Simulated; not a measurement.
**CaGaSiH: stiffness from a series of strains**

```yaml
crystal:
  lattice:
    - [4.09110, 0.00000, 0.00000]
    - [-2.04555, 3.54300, 0.00000]
    - [0.00000, 0.00000, 4.76280]
  atoms:
    - { symbol: Ca, position: [0.33333, 0.66667, 0.00000] }
    - { symbol: Ga, position: [0.00000, 0.00000, 0.55680] }
    - { symbol: Si, position: [0.66667, 0.33333, 0.43370] }
    - { symbol: H, position: [0.00000, 0.00000, 0.92500] }
```

Atom numbers follow the list: Ca1, Ga2, Si3, H4.

The cell is COD entry 4124017, as deposited and not checked against the literature; nothing was relaxed.

The calculation used DFT, PBEsol, all-electron LAPW, scalar-relativistic.

Settings: a Γ-centred 8×8×6 k mesh, Fermi–Dirac smearing of 0.02 eV, basis error target 1 meV/atom, no spin polarisation.

The strain is applied along the Cartesian axes of the cell as listed (the other components stay zero). Fractional coordinates are held (clamped ions).

σ is the change of stress from the unstrained cell, whose pressure is -2.31 GPa (positive in compression); in σ tension is positive, so slopes are stress–strain coefficients at that pressure.

Only quantities that a quadratic follows smoothly over the whole series are listed; rougher ones are left out.

```tsv
εzz	σzz (GPa)	σxx (GPa)
-0.0200	-1.73	-0.38
0.0000	0.00	0.00
0.0100	0.78	0.17
0.0200	1.52	0.33
```

(1) Fit the series and read off the stiffness at zero strain.

(2) One run, at εzz = -0.0100, is withheld. Predict its row.

Results:

(1) Least-squares fits y = p0 + p1 x + p2 x² to the rows give σzz (GPa): p1 = 81.2, p2 = -260; σxx (GPa): p1 = 17.7, p2 = -61. So C33 = 81 GPa and C13 = 18 GPa, for these axes.

(2) The fits give -0.84, -0.18; the run gave -0.84, -0.18.

Run times: 5 timed runs behind this (inputs of 4 atoms) took 46 s to 1.7 min of wall time each (median 48 s), on one thread of Arm Neoverse V2 or Intel Xeon Platinum 8488C (Sapphire Rapids). Launch command: `dft run input.yaml --threads 1 --pin off --max-ram 4096MiB --backend cpu --events-out ev --progress --plain --runs-dir out`. The hosts were shared, and the program was a development build.
